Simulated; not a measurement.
# VO2: properties at the relaxed cell, part 2 of 4

This session takes VO2 and sets out to see whether it has a gap, which orbitals make up the states near it and how charge is shared and see how the gap depends on the functional.

DFT PBE, scalar-relativistic, plane waves, PAW. Earlier steps stand in the parts before. Steps at another level of theory say so in their titles or inputs.

**5. The same geometry with r2SCAN**

The COD entry's cell or inner coordinates are ideal or old and differ from later refinements, so a difference from it is no clean test against experiment.

The input, input.yaml:

```yaml
crystal:
  lattice:
    - [4.5835460074, 0.0, 0.0]
    - [0.0, 4.5835460074, 0.0]
    - [0.0, 0.0, 2.8383680532]
  atoms:
    - { symbol: V, position: [0.0, 0.0, 0.0], spin: 2.0 }
    - { symbol: V, position: [0.5, 0.5, 0.5], spin: 2.0 }
    - { symbol: O, position: [0.2999928517, 0.2999928517, 0.0] }
    - { symbol: O, position: [0.2000071483, 0.7999928517, 0.5] }
    - { symbol: O, position: [0.7000071483, 0.7000071483, 0.0] }
    - { symbol: O, position: [0.7999928517, 0.2000071483, 0.5] }
basis:
  ecutwfc: 500
kpoints:
  mp_grid: { grid: [8, 8, 12] }
  band_path:
    path:
      - [[0.0, 0.0, 0.0], [0.0, 0.5, 0.0], [0.5, 0.5, 0.0], [0.0, 0.0, 0.0], [0.0, 0.0, 0.5], [0.0, 0.5, 0.5], [0.5, 0.5, 0.5], [0.0, 0.0, 0.5]]
      - [[0.0, 0.5, 0.0], [0.0, 0.5, 0.5]]
      - [[0.5, 0.5, 0.0], [0.5, 0.5, 0.5]]
    npoints: 14
hamiltonian:
  xc: r2scan
scf:
  occupations: { method: gaussian, width: 0.1 }
  n_extra_bands: 15
output:
  forces: true
  stress: true
  eigenvalues: true
  populations: true
  dos: { projected: true, de: 0.02, nscf_kmesh: { grid: [12, 12, 18] } }
  bader: true
  write_density: true
  write_potential: true
  elf: true
  volumetric_format: npy
magnetization:
  spin_polarized: true
```

Started as:

```console
dft run input.yaml --threads 2 --pin off --max-ram 5120MiB --backend cpu --events-out ev --progress --plain --runs-dir out
```

The log of the run:

```text
Warning: RAYON_NUM_THREADS=2 ignored (pool sized by the plan → 2); use --threads N
scf.n_extra_bands = 15 over 25 filled bands (N_el = 50.0): the run solves 40 bands
Engine: dft, x86_64-unknown-linux-gnu
Pseudopotentials: kind: paw
Pseudopotential: V, paw, valence charge 13, recommended cutoff 500 eV (meta_gga), V.paw
Pseudopotential: O, paw, valence charge 6, recommended cutoff 500 eV (meta_gga), O.paw
Functional definition: r2SCAN
  parameter k0 = 0.174
  parameter k1 = 0.065
  parameter a1 = 4.9479
  exchange = r2scan_x(k0 = k0, k1 = k1, a1 = a1)
  correlation = r2scan_c
Crystal: 6 atoms, lattice volume = 59.631 Å³
Basis set: ecut = 500 eV, 1511 PW (Γ), exchange–correlation on 144×144×96 points (64 copies of the dense FFT grid, shifted against one another)
Bands: 40, of which v1, the nominal top of the filled ones, is band 25 counted from 1 (24 counted from 0)
Symmetry: 16 space group operations
Space group: P42/mnm (ITA 136), of the structure as read, at distance tolerance 3.9e-5 Å
Magnetic group: BNS 136.495 (UNI 1155), of the structure as read, at distance tolerance 3.9e-5 Å
k-points: 105 of 768
Non-local potential: V, projectors of the file, l = 0: 3, l = 1: 2, l = 2: 3, l = 3: 1
Non-local potential: O, projectors of the file, l = 0: 2, l = 1: 2, l = 2: 1
PAW form: soft (Blöchl's): semilocal exchange-correlation on the pseudo side does not see the compensation charge
PAW frozen core: V, regenerated for the run's functional (the file was generated under x = pbe(κ = 0.804, μ = 0.2195149727645171), c = pbe(β = 0.06672455060314922))
PAW frozen core: O, regenerated for the run's functional (the file was generated under x = pbe(κ = 0.804, μ = 0.2195149727645171), c = pbe(β = 0.06672455060314922))
PAW one-centre angular grid: V, 590 points (default); XC on 160 Gauss nodes
PAW one-centre angular grid: O, 302 points (default); XC on 160 Gauss nodes
Initial density: superposition of atomic densities (chi_scale 0.1, normalization cell, long waves kept (reshape's long-wave potential 0.00 eV rms))
Starting moments: Σ|m| = 4 μB on 2 of 6 sites
Initial wavefunctions: pseudopotential atomic-orbital guess
Functional: x = r2scan, c = r2scan; τ floored in thin density (d = 2e-4 eV/Å³)
SCF iter   1: F=—  HF=-8113.670299 eV  |F-HF|=—  |Δ(HF+E_count)|=         —  Δρ=4.91e-2 (↑4.11e-2 ↓4.91e-2)  dr2=2.02e0  dr2_τ=1.57e-1  dr2_m=6.17e-1  M=2.000 μB ∫|m|=3.201 μB  β_m=0.60  ethr=3.10e-3  ⟨swp⟩=5.0  Hψ=29570  notcnv=0  defer=53
Mixer restart at iter 1: flushing history
preconditioner: auto → Kerker (q_TF=auto, 2.649 Å⁻¹)  [metal: Δε(μ)=0.005 eV  Ē_g=15.448 eV  σ=0.100 eV  W_gap=0.03  n_scr=18 (ndim 8)  ℏωp=28.0 eV  f_vac=0.000  D(μ)=3.16/eV (n_scr^D=38)]
spin=Collinear: Kerker preconditioning applied to the charge; magnetization (m = ρ↑ − ρ↓) channel mixes plain (no charge-response kernel on spin).
SCF iter   2: F=—  HF=-8113.494268 eV  |F-HF|=—  |Δ(HF+E_count)|=   1.76e-1  Δρ=2.74e-2 (↑2.21e-2 ↓2.74e-2)  dr2=8.41e-1  dr2_τ=1.55e-2  dr2_m=1.07e-1  M=2.000 μB ∫|m|=3.224 μB  β_m=1.00  ethr=3.10e-3  ⟨swp⟩=2.0  Hψ=11520  notcnv=0  defer=1631  κ⁻¹=1.0e0(r=1)
SCF iter   3: F=—  HF=-8113.545486 eV  |F-HF|=—  |Δ(HF+E_count)|=   5.12e-2  Δρ=1.51e-2 (↑1.48e-2 ↓1.51e-2)  dr2=4.43e-1  dr2_τ=6.98e-3  dr2_m=1.32e-3  M=2.000 μB ∫|m|=3.174 μB  β_m=1.00  ethr=1.68e-3  ⟨swp⟩=2.0  Hψ=9825  notcnv=0  defer=1631  κ⁻¹=6.9e-2(r=2)
SCF iter   4: F=—  HF=-8113.713821 eV  |F-HF|=—  |Δ(HF+E_count)|=   1.68e-1  Δρ=1.04e-2 (↑9.43e-3 ↓1.04e-2)  dr2=2.42e-1  dr2_τ=2.51e-3  dr2_m=1.12e-3  M=2.000 μB ∫|m|=3.069 μB  β_m=1.00  ethr=8.85e-4  ⟨swp⟩=2.0  Hψ=10046  notcnv=0  defer=1631  κ⁻¹=2.1e-2(r=3)
SCF iter   5: F=—  HF=-8113.641049 eV  |F-HF|=—  |Δ(HF+E_count)|=         —  Δρ=8.91e-3 (↑8.91e-3 ↓5.69e-3)  dr2=7.79e-2  dr2_τ=2.72e-3  dr2_m=2.25e-3  M=2.000 μB ∫|m|=2.748 μB  β_m=1.00  ethr=4.83e-4  ⟨swp⟩=2.4  Hψ=15318  notcnv=0  defer=1628
Mixer restart at iter 5: flushing history
SCF iter   6: F=—  HF=-8113.696598 eV  |F-HF|=—  |Δ(HF+E_count)|=   5.55e-2  Δρ=4.42e-3 (↑4.42e-3 ↓3.95e-3)  dr2=2.72e-2  dr2_τ=6.13e-4  dr2_m=1.06e-4  M=2.000 μB ∫|m|=2.727 μB  β_m=1.00  ethr=1.56e-4  ⟨swp⟩=2.0  Hψ=10949  notcnv=0  defer=1590  κ⁻¹=1.0e0(r=1)
SCF iter   7: F=—  HF=-8113.759853 eV  |F-HF|=—  |Δ(HF+E_count)|=   6.33e-2  Δρ=1.80e-3 (↑1.80e-3 ↓1.72e-3)  dr2=7.02e-3  dr2_τ=1.09e-4  dr2_m=8.82e-5  M=2.000 μB ∫|m|=2.725 μB  β_m=1.00  ethr=5.44e-5  ⟨swp⟩=2.7  Hψ=14065  notcnv=0  defer=1590  κ⁻¹=3.3e-2(r=2)
SCF iter   8: F=—  HF=-8113.776996 eV  |F-HF|=—  |Δ(HF+E_count)|=   1.71e-2  Δρ=1.39e-3 (↑1.39e-3 ↓1.30e-3)  dr2=5.01e-3  dr2_τ=5.47e-5  dr2_m=4.48e-6  M=2.000 μB ∫|m|=2.736 μB  β_m=1.00  ethr=1.40e-5  ⟨swp⟩=1.0  Hψ=8432  notcnv=0  defer=1590  κ⁻¹=5.7e-3(r=3)
SCF iter   9: F=—  HF=-8113.788354 eV  |F-HF|=—  |Δ(HF+E_count)|=   1.14e-2  Δρ=6.95e-4 (↑6.95e-4 ↓6.27e-4)  dr2=7.48e-4  dr2_τ=1.42e-5  dr2_m=6.28e-5  M=2.000 μB ∫|m|=2.751 μB  β_m=1.00  ethr=1.00e-5  ⟨swp⟩=2.0  Hψ=11688  notcnv=0  defer=1590  κ⁻¹=1.0e-3(r=4)
SCF iter  10: F=—  HF=-8113.786702 eV  |F-HF|=—  |Δ(HF+E_count)|=   1.65e-3  Δρ=4.57e-4 (↑4.57e-4 ↓3.81e-4)  dr2=1.90e-4  dr2_τ=5.14e-6  dr2_m=1.95e-6  M=2.000 μB ∫|m|=2.740 μB  β_m=1.00  ethr=1.50e-6  ⟨swp⟩=2.3  Hψ=13365  notcnv=0  defer=1590  κ⁻¹=3.1e-4(r=5)
SCF iter  11: F=—  HF=-8113.788877 eV  |F-HF|=—  |Δ(HF+E_count)|=   2.17e-3  Δρ=2.13e-4 (↑1.52e-4 ↓2.13e-4)  dr2=4.57e-5  dr2_τ=1.11e-6  dr2_m=1.88e-6  M=2.000 μB ∫|m|=2.734 μB  β_m=1.00  ethr=3.79e-7  ⟨swp⟩=2.0  Hψ=13261  notcnv=0  defer=1590  κ⁻¹=6.4e-5(r=6)
SCF iter  12: F=—  HF=-8113.789325 eV  |F-HF|=—  |Δ(HF+E_count)|=   4.47e-4  Δρ=1.22e-4 (↑1.22e-4 ↓1.03e-4)  dr2=1.91e-5  dr2_τ=3.61e-7  dr2_m=4.01e-7  M=2.000 μB ∫|m|=2.736 μB  β_m=1.00  ethr=9.13e-8  ⟨swp⟩=2.0  Hψ=11665  notcnv=0  defer=1590  κ⁻¹=2.4e-5(r=7)
SCF iter  13: F=—  HF=-8113.789428 eV  |F-HF|=—  |Δ(HF+E_count)|=   1.03e-4  Δρ=7.99e-5 (↑7.99e-5 ↓6.93e-5)  dr2=6.78e-6  dr2_τ=1.83e-7  dr2_m=4.04e-7  M=2.000 μB ∫|m|=2.736 μB  β_m=1.00  ethr=3.81e-8  ⟨swp⟩=2.2  Hψ=11267  notcnv=0  defer=1590  κ⁻¹=1.5e-5(r=8)
SCF iter  14: F=—  HF=-8113.789503 eV  |F-HF|=—  |Δ(HF+E_count)|=   7.48e-5  Δρ=2.40e-5 (↑2.40e-5 ↓2.09e-5)  dr2=6.22e-7  dr2_τ=2.79e-8  dr2_m=1.11e-8  M=2.000 μB ∫|m|=2.735 μB  β_m=1.00  ethr=1.36e-8  ⟨swp⟩=2.0  Hψ=13713  notcnv=0  defer=1590  κ⁻¹=3.3e-6(r=8)
SCF iter  15: F=—  HF=-8113.789503 eV  |F-HF|=—  |Δ(HF+E_count)|=   3.36e-7  Δρ=1.91e-5 (↑1.91e-5 ↓1.59e-5)  dr2=4.30e-7  dr2_τ=1.47e-8  dr2_m=2.63e-9  M=2.000 μB ∫|m|=2.735 μB  β_m=1.00  ethr=1.24e-9  ⟨swp⟩=1.8  Hψ=9698  notcnv=0  defer=1590  κ⁻¹=6.6e-6(r=8)
SCF iter  16: F=—  HF=-8113.789504 eV  |F-HF|=—  |Δ(HF+E_count)|=   8.00e-7  Δρ=1.05e-5 (↑1.05e-5 ↓9.75e-6)  dr2=1.44e-7  dr2_τ=4.12e-9  dr2_m=1.13e-9  M=2.000 μB ∫|m|=2.735 μB  β_m=1.00  ethr=8.60e-10  ⟨swp⟩=2.1  Hψ=10923  notcnv=0  defer=1590  κ⁻¹=2.4e-6(r=8)
SCF iter  17: F=—  HF=-8113.789505 eV  |F-HF|=—  |Δ(HF+E_count)|=   1.57e-6  Δρ=3.88e-6 (↑3.88e-6 ↓3.76e-6)  dr2=1.47e-8  dr2_τ=3.81e-10  dr2_m=3.90e-10  M=2.000 μB ∫|m|=2.735 μB  β_m=1.00  ethr=2.88e-10  ⟨swp⟩=2.0  Hψ=13487  notcnv=0  defer=1590  κ⁻¹=4.1e-6(r=8)
SCF iter  18: F=-8113.789505 eV  HF=-8113.789505 eV  |F-HF|=1.81e-9  |Δ(HF+E_count)|=   2.55e-7  Δρ=4.02e-6 (↑4.02e-6 ↓2.75e-6)  dr2=1.57e-8  dr2_τ=3.09e-10  dr2_m=5.72e-10  M=2.000 μB ∫|m|=2.735 μB  ethr=2.94e-11  ⟨swp⟩=10.0  Hψ=50519  notcnv=0
SCF 1 converged in 18 iterations: F = -8113.789505 eV  dr2 = 1.57e-8
this state was not tested for a lower state beside it, because the mixer in use, unlike msr1, does not test its closes by its own steps (another_mixer; see scf.mixing.algorithm and scf.lower_state_search)
NSCF: frozen V_eff on 129 k-points
NSCF: frozen V_eff on 280 k-points
SCF converged after 18 iterations
Magnetization: 2.0000 μB (26.0000 up, 24.0000 down)
Absolute magnetization: 2.7350 μB (∫|ρ↑−ρ↓|, with the PAW one-centre terms)
Spin contamination: 0.0812 ħ² per cell (⟨S²⟩ above its minimum at these occupations)
Per-site moments (μB) at R_I (Å): [(0.9021056016573686, 0.7929141660210595), (0.9021056016573681, 0.7929141660210595), (-0.08393774521443939, 0.7929141660210595), (-0.08393774521443938, 0.7929141660210595), (-0.08393774521443914, 0.7929141660210595), (-0.08393774521443928, 0.7929141660210595)]
Free energy (F): -8113.789505 eV
Harris-Foulkes:  -8113.789505 eV  (|F-HF|=1.81e-9)
Internal energy: -8113.775670 eV  (E = F + TS)
E sigma→0 (E₀):  -8113.782588 eV
Entropy (-TS):   -0.013835 eV (-2.306 meV/atom)
Fermi energy:    10.463916 eV
--- Per-component energies (eV) ---
  E_band       = -505.445856
  E_kinetic    = 1372.532896
  E_local      = -3583.607077  (includes V_loc(G=0)·N_el)
  E_nonlocal   = 89.079373
  E_hartree    = 1450.138730
  E_xc         = -546.574284
  E_vxc        = -790.253833  (∫ρ·V_xc dr)
  E_paw        = -2875.614481  (= ΣΔE_a)
  E_vpaw       = -544.898133  (= ΣTr[D̂ρ^β])
  E_aug_tail   = 0.004411  (compensation charges beyond the density's cutoff)
  E_vtau       = 51.418333  (kinetic-family band-sum trace: ∫τ·v_τ [+ j·A + Jᵃ·Aᵃ] dr)
  E_ewald      = -4019.075914
  E_core_change = -0.659325  (= ΣΔE_core)
  E_smearing   = -0.013835  (= −TS)
  E_closure    = -0.000000  (closes the sum)
  Σ components = -8113.789505   (vs F -8113.789505, Δ=0.00e0)
--- Forces (eV/Å), atoms counted from 1 ---
  atom   1  V      0.00000000    -0.00000000     0.00000000
  atom   2  V      0.00000000     0.00000000     0.00000000
  atom   3  O      0.09757924     0.09757924     0.00000000
  atom   4  O     -0.09757924     0.09757924     0.00000000
  atom   5  O     -0.09757924    -0.09757924     0.00000000
  atom   6  O      0.09757924    -0.09757924     0.00000000
  max |Σ_I F_I| component: 1.39e-17 eV/Å
--- Stress (GPa, compression-positive) ---
       -5.808762       0.000000       0.000000
        0.000000      -5.808762       0.000000
        0.000000       0.000000      -4.852343
  P = ⅓ Tr σ = -5.4900 GPa (-54.900 kbar)
--- Band table (eV; the first three rows and the last of 210) ---
  k-point 0 ↑: bands = ["-58.2682", "-58.2596", "-30.9688", "-30.9688", "-30.8719", "-30.8719", "-30.8431", "-30.8239", "-10.4839", "-9.0693", "-8.5912", "-8.5912", "2.6504", "3.3071", "3.6957", "5.0408", "5.0408", "6.0588", "6.0588", "7.0653", "8.4590", "8.6078", "8.6078", "9.0306", "9.4657", "9.8635", "9.9782", "9.9782", "10.3627", "12.4977", "12.5508", "14.8207", "14.8207", "16.1097", "17.9259", "21.8017", "21.8017", "24.8704", "25.5831", "25.7036"]
  k-point 1 ↑: bands = ["-58.2659", "-58.2576", "-30.9635", "-30.9635", "-30.8705", "-30.8705", "-30.8660", "-30.8477", "-10.4109", "-9.0334", "-8.6139", "-8.6139", "2.7587", "3.3854", "3.7844", "4.8615", "4.8615", "6.2856", "6.2856", "6.7679", "7.9913", "8.3511", "8.3511", "9.0439", "9.7754", "9.9893", "10.1819", "10.1819", "10.2733", "12.4483", "12.6585", "14.7054", "14.7054", "16.0239", "18.1613", "22.1178", "22.1178", "24.8751", "25.6061", "25.8032"]
  k-point 2 ↑: bands = ["-58.2594", "-58.2520", "-30.9487", "-30.9487", "-30.9282", "-30.9122", "-30.8669", "-30.8669", "-10.2036", "-8.9401", "-8.6762", "-8.6762", "3.0630", "3.6002", "4.0475", "4.5950", "4.5950", "6.0936", "6.6796", "6.6796", "7.1423", "7.8021", "7.8021", "9.0168", "10.0820", "10.2296", "10.2344", "10.5706", "10.5706", "12.3018", "12.9201", "14.4752", "14.4752", "15.7407", "18.8182", "22.9331", "22.9331", "24.8970", "25.5361", "26.0869"]
  k-point 104 ↓: bands = ["-56.7115", "-56.7115", "-29.6997", "-29.6997", "-29.4146", "-29.4146", "-29.2806", "-29.2806", "-9.1850", "-9.1850", "-8.9489", "-8.9489", "3.9564", "3.9564", "4.0204", "4.0204", "5.2359", "5.2359", "5.7185", "5.7185", "7.5506", "7.5506", "8.1516", "8.1516", "12.0071", "12.0071", "12.6181", "12.6181", "12.7746", "12.7746", "14.9867", "14.9867", "15.1006", "15.1006", "21.9966", "21.9966", "24.1065", "24.1065", "25.6607", "25.6607"]
--- Löwdin populations: 6 sites ---
  site symbol       q [e]    m [muB]
     0      V     11.5599     1.2020
     1      V     11.5599     1.2020
     2      O      6.6786    -0.1056
     3      O      6.6786    -0.1056
     4      O      6.6786    -0.1056
     5      O      6.6786    -0.1056
  spilling = 0.003316 (of n_electrons = 50.000000)
--- Bader charges: 6 sites ---
  site symbol  charge [e]  shift [e]    m [muB]
     0      V      2.2009     0.0027     1.0917
     1      V      2.2009     0.0027     1.0917
     2      O     -1.1004     0.0014    -0.0459
     3      O     -1.1004     0.0014    -0.0459
     4      O     -1.1004     0.0014    -0.0459
     5      O     -1.1004     0.0014    -0.0459
  estimated error of the sums over rays = 5.2e-4 e
```

Wall time 74 s (2 threads of Intel Xeon 6975P-C (Granite Rapids), shared host); peak memory 1 GiB.

Site by site:

| atom | moment in the atom's sphere (μB) | Löwdin electrons | Bader charge (e) | Bader volume (Å³) |
| --- | --- | --- | --- | --- |
| V1 | 0.90 | 11.56 | +2.20 | 6.8 |
| V2 | 0.90 | 11.56 | +2.20 | 6.8 |
| O3 | -0.08 | 6.68 | -1.10 | 11.5 |
| O4 | -0.08 | 6.68 | -1.10 | 11.5 |
| O5 | -0.08 | 6.68 | -1.10 | 11.5 |
| O6 | -0.08 | 6.68 | -1.10 | 11.5 |

The Löwdin counts miss 0.17 of the 50 electrons, which the atomic orbitals do not span, so they are no charges.

bands.tsv at the labelled points (eV, zero at the Fermi level; the bands nearest the Fermi level):

```tsv
point	band 23 up	band 24 up	band 25 up	band 26 up	band 27 up	band 28 up	band 29 up	band 25 dn
Γ	-1.86	-1.43	-1.00	-0.60	-0.49	-0.49	-0.10	0.69
X	-2.10	-2.10	-0.27	-0.27	0.15	0.15	1.12	1.29
M	-2.68	-2.68	-0.91	-0.91	-0.47	-0.47	1.53	0.64
Γ	-1.86	-1.43	-1.00	-0.60	-0.49	-0.49	-0.10	0.69
Z	-3.12	-3.12	0.51	0.51	0.71	0.71	0.99	1.85
R	-2.43	-2.43	-0.83	-0.83	0.70	0.70	1.35	0.92
A	-2.21	-2.21	0.20	0.20	0.38	0.38	0.70	1.54
Z	-3.12	-3.12	0.51	0.51	0.71	0.71	0.99	1.85
X	-2.10	-2.10	-0.27	-0.27	0.15	0.15	1.12	1.29
R	-2.43	-2.43	-0.83	-0.83	0.70	0.70	1.35	0.92
M	-2.68	-2.68	-0.91	-0.91	-0.47	-0.47	1.53	0.64
A	-2.21	-2.21	0.20	0.20	0.38	0.38	0.70	1.54
```

Counts of states by energy window (eV from the Fermi level), total and by projection:

| from | to | total | V 3d | O 2p |
| --- | --- | --- | --- | --- |
| -7 | -6 | 5.73 | 1.37 | 4.17 |
| -6 | -5 | 3.94 | 0.97 | 2.86 |
| -5 | -4 | 4.79 | 0.68 | 3.94 |
| -4 | -3 | 4.80 | 0.70 | 4.00 |
| -3 | -2 | 3.65 | 0.33 | 3.27 |
| -2 | -1 | 0.39 | 0.03 | 0.36 |
| -1 | 0 | 2.02 | 1.69 | 0.30 |
| 0 | 1 | 2.98 | 2.31 | 0.61 |
| 1 | 2 | 3.96 | 3.26 | 0.62 |
| 2 | 3 | 3.66 | 2.96 | 0.55 |
| 3 | 4 | 2.50 | 1.74 | 0.50 |
| 4 | 5 | 3.55 | 2.28 | 1.07 |
| 5 | 6 | 1.32 | 0.82 | 0.46 |

Below -7 eV lie 25 or so more states.

Density in a lattice plane of the grid's cell (edges 4.58 and 4.58 Å, at 0.000 of the third edge), which holds V and O.

Ten even steps from '0' (0.04 e/Å³) to '9' (16.50 e/Å³):
```
864100000000000000000146
432000000000000000000123
110000000000000000000001
000000000000000112110000
000000000000001233320000
000000000000001344321000
000000000000001233320000
000000000000000112110000
000000000000000000000000
000000000000000000000000
000000000000000000000000
000001121100000000000000
000002333210000000000000
000012344310000000000000
000002333210000000000000
000001121100000000000000
110000000000000000000001
432100000000000000000023
864100000000000000000146
985200000000000000000258
```
Columns run along the first of these edges and rows up along the second, over one cell in 24 and 20 even steps from the bottom left corner. Atoms in the plane (fractional): V at (0.00, 0.00), O at (0.30, 0.30), O at (0.70, 0.70).

ELF in the same plane.

Ten even steps from '0' (0.01) to '9' (0.83):
```
899731000000002333113688
887520000000135777531478
654200000001368999973235
111000000002589999998411
000000000013799876799841
000000000014799743599962
000000000013689866799962
000000000012479999999852
000012233211247899997530
000246776532123567764200
003579999874211233221000
025899999997421000000000
026999766898631000000000
026999534799741000000000
014899767899731000000000
111489999998520000000011
653237999986310000000245
887413577753100000002578
888631133320000000013799
789841000000000000014898
```
Columns run along the first of these edges and rows up along the second, over one cell in 24 and 20 even steps from the bottom left corner. Atoms in the plane (fractional): V at (0.00, 0.00), O at (0.30, 0.30), O at (0.70, 0.70).

Both are smooth fields of the valence electrons: close to the nuclei they are not physical.

Spin density (up less down) in a lattice plane of the grid's cell (edges 4.58 and 4.58 Å, at 0.000 of the third edge), which holds V and O.

Ten even steps from ' ' (-0.16 e/Å³) to '@' (1.58 e/Å³):
```
##**==--........                    ......::--**
====--::......                        ........--
::::::........                              ....
............                              ......
........                                    ....
                                                
                                                
                                                
                                                
                                                
                                                
                                                
                                                
                                                
......                                    ......
........                              ..........
::....                              ........::::
==--........                        ......::--==
##**--::......                    ........--==**
@@%%++--........                  ........--++%%
```
Columns run along the first of these edges and rows up along the second, over one cell in 24 and 20 even steps from the bottom left corner. Atoms in the plane (fractional): V at (0.00, 0.00), O at (0.30, 0.30), O at (0.70, 0.70).

Maxima of ELF outside the ion cores: 0.84 in the shell around O, 0.6 Å from O.

(Part 2 of 4 ends here.)
